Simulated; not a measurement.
# SnS2 with nitrogen replacing Sn: do the settings matter for the field gradients?

Cell: a supercell of SnS2 (space group P6_3mc) built from a Materials Project structure (computed, not necessarily an observed phase), with all atoms left at the host's positions.

```
CELL_PARAMETERS angstrom
11.02754 0.00000 0.00000
-5.51377 9.55013 0.00000
0.00000 0.00000 12.33895
ATOMIC_POSITIONS crystal
N 0.11111 0.22222 0.62501
Sn 0.11111 0.55556 0.62501
Sn 0.11111 0.88889 0.62501
Sn 0.44444 0.22222 0.62501
Sn 0.44444 0.55556 0.62501
Sn 0.44444 0.88889 0.62501
Sn 0.77778 0.22222 0.62501
Sn 0.77778 0.55556 0.62501
Sn 0.77778 0.88889 0.62501
Sn 0.22222 0.11111 0.12501
Sn 0.22222 0.44444 0.12501
Sn 0.22222 0.77778 0.12501
Sn 0.55556 0.11111 0.12501
Sn 0.55556 0.44444 0.12501
Sn 0.55556 0.77778 0.12501
Sn 0.88889 0.11111 0.12501
Sn 0.88889 0.44444 0.12501
Sn 0.88889 0.77778 0.12501
S 0.22222 0.11111 0.74340
S 0.22222 0.44444 0.74340
S 0.22222 0.77778 0.74340
S 0.55556 0.11111 0.74340
S 0.55556 0.44444 0.74340
S 0.55556 0.77778 0.74340
S 0.88889 0.11111 0.74340
S 0.88889 0.44444 0.74340
S 0.88889 0.77778 0.74340
S 0.11111 0.22222 0.24340
S 0.11111 0.55556 0.24340
S 0.11111 0.88889 0.24340
S 0.44444 0.22222 0.24340
S 0.44444 0.55556 0.24340
S 0.44444 0.88889 0.24340
S 0.77778 0.22222 0.24340
S 0.77778 0.55556 0.24340
S 0.77778 0.88889 0.24340
S 0.00000 0.00000 0.00659
S 0.00000 0.33333 0.00659
S 0.00000 0.66667 0.00659
S 0.33333 0.00000 0.00659
S 0.33333 0.33333 0.00659
S 0.33333 0.66667 0.00659
S 0.66667 0.00000 0.00659
S 0.66667 0.33333 0.00659
S 0.66667 0.66667 0.00659
S 0.00000 0.00000 0.50659
S 0.00000 0.33333 0.50659
S 0.00000 0.66667 0.50659
S 0.33333 0.00000 0.50659
S 0.33333 0.33333 0.50659
S 0.33333 0.66667 0.50659
S 0.66667 0.00000 0.50659
S 0.66667 0.33333 0.50659
S 0.66667 0.66667 0.50659
```

Sites (sets of like atoms) are named by element and the number of their first atom in this list.

Reference run. Computed with an electronic-structure code: DFT, PBE, plane waves and PAW, scalar-relativistic, 420 eV cutoff, Γ-centred 2×2×2 k-points, Fermi–Dirac smearing 0.01 eV, cell charge +1.

Task: The input is changed as follows: `scf.occupations.method`: fermi_dirac → gaussian; `scf.occupations.width`: 0.01 → 0.025; `crystal.symmetry`: not typed → {detect: false}. What happens to V_zz (10²¹ V/m²) and η?

Result: 

| site | atom | V_zz reference | η reference | V_zz changed | η changed |
| --- | --- | --- | --- | --- | --- |
| N | 1 | -0.94 | 0.00 | -0.94 | 0.00 |
| Sn2 | 2 | 1.06 | 0.35 | 1.06 | 0.35 |
| Sn12 | 12 | 1.15 | 0.24 | 1.15 | 0.24 |
| S19 | 19 | 11.69 | 0.57 | 11.66 | 0.57 |
| S21 | 21 | -6.42 | 0.46 | -6.41 | 0.46 |
| S28 | 28 | -5.40 | 0.00 | -5.38 | 0.00 |
| S29 | 29 | -4.88 | 0.08 | -4.89 | 0.08 |
| S35 | 35 | -5.11 | 0.00 | -5.10 | 0.00 |
| S39 | 39 | -5.14 | 0.04 | -5.14 | 0.04 |
| S46 | 46 | 11.57 | 0.59 | 11.54 | 0.59 |
| S48 | 48 | -6.46 | 0.47 | -6.45 | 0.47 |
| S49 | 49 | -5.21 | 0.17 | -5.21 | 0.17 |

No V_zz moves by more than 0.03. The table leaves out 8 of the 20 sites, with |V_zz| up to 5.16; their tensors move by 0.01 at most along any direction. The statements above cover all sites. SCF iterations: 17 and 18.

On the reference run: The run isn't spin-polarised, and a state with spin may lie lower. The defect repeats with the cell of 54 atoms, so it feels its images: sites between two images don't show the values beside a lone defect, and zeros or small values of η there can come from the images' arrangement. S and Sn carry a gradient in the pure host already, so the values there aren't the defect's effect alone. A uniform background compensates the cell's charge. The defect cell has no gap above 0.1 eV on its mesh, so the values can hang on the smearing and the k-mesh. Without spin–orbit coupling (the program notes it for Sn) the gradients can shift by some per cent, and by up to a factor of two, as the program warns. The neighbours have not yet relaxed around the defect (largest force 0.75 eV/Å), so a real crystal will differ.

Of two timed runs behind this (inputs of 54 atoms), the shorter took 32 s of wall time and the longer 63 s, on 4 threads of Intel Xeon 6975P-C (Granite Rapids). Launch command: `dft run input.yaml --threads 4 --pin off --max-ram 8192MiB --backend cpu --events-out ev --progress --plain --runs-dir out`. The machines were shared, and the program was a development build.
